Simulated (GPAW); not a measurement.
Input of a GPAW 26.7.0 run:

run.py

```python
from ase import Atoms
from ase.calculators.mixing import SumCalculator
from ase.filters import FrechetCellFilter
from ase.io import write
from ase.optimize import BFGS
from dftd3.ase import DFTD3
from gpaw import GPAW, PW, setup_paths

setup_paths.insert(0, '.')

atoms = Atoms(['Rh'],
              cell=[[0.0, 1.89785, 1.89785],
                    [1.89785, 0.0, 1.89785],
                    [1.89785, 1.89785, 0.0]],
              scaled_positions=[[0.0, 0.0, 0.0]],
              pbc=True)

calc = GPAW(mode=PW(600),
            xc='BLYP',
            kpts={'size': (12, 12, 12), 'gamma': True},
            occupations={'name': 'fermi-dirac', 'width': 0.05},
            nbands=16,
            convergence={'density': 1e-05, 'forces': 0.0001},
            eigensolver='davidson',
            maxiter=150,
            txt='gpaw.txt')
atoms.calc = SumCalculator([calc, DFTD3(method='blyp', damping='d3bj')])
opt = BFGS(FrechetCellFilter(atoms), trajectory='relax.traj', logfile='-')
done = opt.run(fmax=0.01, steps=40)
calc.write('gs.gpw')
write('result.traj', atoms)
print('Converged:', done)
print('Cell:', atoms.cell.cellpar().round(4))
print('Volume:', round(atoms.get_volume(), 4))
print(atoms.get_scaled_positions().round(5))
```

Potentials or basis: PAW data sets generated in the run's folder for this functional, pw.

Command:

```console
$ gpaw-setup -f BLYP Rh
$ OMP_NUM_THREADS=1 python run.py
```

Question: Estimate the relaxed cell.

Answer: a = 2.696 Å, b = 2.696 Å, c = 2.696 Å, α = 60.00°, β = 60.00°, γ = 60.00°.

Question: Predict the space group after relaxing (to 0.05 Å).

Answer: Fm-3m (No. 225).

Question: Estimate the dispersion energy per atom.

Answer: -1.481 eV.

Step by step:
| step | energy change (eV) | largest force (eV/Å) | pressure (GPa) | volume (Å³) |
| --- | --- | --- | --- | --- |
| 1 | 0.0000 | 0.0000 | 3.61 | 13.67 |
| 2 | -0.0020 | 0.0000 | 0.01 | 13.85 |

Caveat: the real-space grid changes only in steps as the cell moves; pairwise dispersion overbinds metals, which lowers pressure and volume. Zero-point motion and thermal expansion aren't in these numbers.

Timing: the BLYP+D3(BJ) cell relaxation behind this took 15 s of wall time on one thread of Arm Neoverse V2. The host was shared with other jobs.
